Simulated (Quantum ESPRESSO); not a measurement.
## LiBr under changes of volume

One of the cells (20.812 Å³/atom); the others are scaled copies at fixed shape and fractional positions:

```
CELL_PARAMETERS angstrom
0.00000 2.75065 2.75065
2.75065 0.00000 2.75065
2.75065 2.75065 0.00000
ATOMIC_POSITIONS crystal
Br 0.50000 0.50000 0.50000
Li 0.00000 0.00000 0.00000
```

* Program: Quantum ESPRESSO 7.5
* Functional: PBE
* Potentials or basis: SSSP 1.3 efficiency PBE
* Cutoff: 748 eV
* Density cutoff: 5987 eV
* k mesh: 8 × 8 × 8
* Occupations: fermi-dirac, width 0.05 eV
* Spin: no spin polarisation

```csv
volume (Å³/atom),energy over the lowest point (meV/atom),pressure (GPa),gap on the mesh (eV)
19.563,7.93,2.0,5.22
19.979,3.64,1.3,5.12
20.395,?,?,?
20.812,0.00,0.1,4.94
21.228,0.31,-0.4,4.85
21.644,1.85,-0.8,4.77
22.060,4.49,-1.2,4.70
```

What does the run at 20.395 Å³/atom give?

Energy over the lowest point 1.06 meV/atom; pressure 0.7 GPa; gap on the mesh 5.03 eV.

Worked out: A Birch-Murnaghan fit of order 3 (a polynomial in V^(-2/3)) to the other rows has its minimum at 20.92 Å³/atom with B0 = V·E''(V) = 26 GPa and B' = 4.5. It gives 1.06 meV/atom at 20.395 Å³/atom, against the run's 1.06, and -dE/dV = 0.7 GPa, against 0.7. A straight line through the other rows of the gap, of slope -4.36 eV per unit of ln V (its deformation potential), gives 5.03 eV, against the run's 5.03.

Energies are extrapolated to zero smearing.

Spin-orbit coupling on Br is left out.

Cost: 7 timed runs behind this (PBE single point; inputs of 2 atoms) took 21 to 26 s of wall time each (median 24 s), on one thread of AMD EPYC 7R43 (Zen 3). Launch command: `OMP_NUM_THREADS=1 pw.x -in pw.in > pw.out`. The hosts were shared with other jobs, which can slow a run.
